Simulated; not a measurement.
A relaxation computed with an electronic-structure code, from input to last step.

```yaml
crystal:
  lattice:
    - [0.0, 0.0, 5.592469826]
    - [0.0, 6.2349980188, 0.0]
    - [-5.3996666769, -3.1174990094, 0.0]
  atoms:
    - { symbol: "Y", position: [0.25, 0.6666666667, 0.6666666667] }
    - { symbol: "Y", position: [0.25, 0.3333333333, 1.0] }
    - { symbol: "Y", position: [0.25, 1.0, 0.3333333333] }
    - { symbol: Sc, position: [0.75, 0.3333333333, 0.3333333333] }
    - { symbol: "Y", position: [0.75, 0.0, 0.6666666667] }
    - { symbol: "Y", position: [0.75, 0.6666666667, 0.0] }
basis:
  ecutwfc: 420
kpoints:
  mp_grid: { grid: [8, 6, 6] }
hamiltonian:
  xc: pbe
scf:
  occupations: { method: gaussian, width: 0.1 }
output:
  forces: true
  stress: true
  eigenvalues: true
relax:
  adjacent_minimum: "off"
  f_tol: 0.015
  max_steps: 60
  cell: { stress_tol: 0.15 }
```

```bash
dft run input.yaml --threads 1 --pin off --max-ram 2560MiB --backend cpu --events-out ev --progress --plain --runs-dir out
```

The calculation used DFT PBE, scalar-relativistic, plane waves, PAW.

Of 4 frames 3 are shown, positions in Å and forces in eV/Å; the SCF threshold varies from step to step. Steps run on the plane waves of an earlier cell, with a Pulay correction in the pressure. The basis is chosen afresh for the last frame, the zero of the energies, and at times for earlier ones too; energy and pressure step there, also at an unchanged geometry.

```xyz
6
Lattice="0.0000 0.0000 5.5925 0.0000 6.2350 0.0000 -5.3997 -3.1175 0.0000" Properties=species:S:1:pos:R:3:forces:R:3 pbc="T T T" step=1 free_energy_over_end_meV_per_atom=2.20 pressure_GPa=0.07
Y    -3.5998    2.0783    1.3981    0.1699   -0.0981    0.0000
Y    -5.3997   -1.0392    1.3981   -0.1699   -0.0981    0.0000
Y    -1.7999    5.1958    1.3981    0.0000    0.1962    0.0000
Sc   -1.7999    1.0392    4.1944    0.0000    0.0000    0.0000
Y    -3.5998   -2.0783    4.1944    0.0000    0.0000    0.0000
Y     0.0000    4.1567    4.1944    0.0000    0.0000    0.0000
6
Lattice="0.0000 0.0000 5.5996 0.0000 6.2376 0.0000 -5.4019 -3.1188 0.0000" Properties=species:S:1:pos:R:3:forces:R:3 pbc="T T T" step=2 free_energy_over_end_meV_per_atom=0.06 pressure_GPa=-0.04
Y    -3.5589    2.0547    1.3999   -0.0257    0.0148    0.0000
Y    -5.4443   -1.0641    1.3999    0.0257    0.0148    0.0000
Y    -1.8006    5.2469    1.3999    0.0000   -0.0297    0.0000
Sc   -1.8006    1.0396    4.1997    0.0000    0.0000    0.0000
Y    -3.6013   -2.0792    4.1997    0.0000    0.0000    0.0000
Y     0.0000    4.1584    4.1997    0.0000    0.0000    0.0000
6
Lattice="0.0000 0.0000 5.5915 0.0000 6.2389 0.0000 -5.4031 -3.1195 0.0000" Properties=species:S:1:pos:R:3:forces:R:3 pbc="T T T" step=4 free_energy_over_end_meV_per_atom=0.00 pressure_GPa=0.00
Y    -3.5650    2.0582    1.3979    0.0026   -0.0015    0.0000
Y    -5.4401   -1.0612    1.3979   -0.0026   -0.0015    0.0000
Y    -1.8010    5.2419    1.3979    0.0000    0.0030    0.0000
Sc   -1.8010    1.0398    4.1936    0.0000    0.0000    0.0000
Y    -3.6020   -2.0796    4.1936    0.0000    0.0000    0.0000
Y     0.0000    4.1593    4.1936    0.0000    0.0000    0.0000
```

The run took 49 s on 1 thread of Intel(R) Xeon(R) 6975P-C (Granite Rapids) (shared host), peak memory 0.56 GiB.

Spin polarisation was left out, and a magnetic state may lie lower.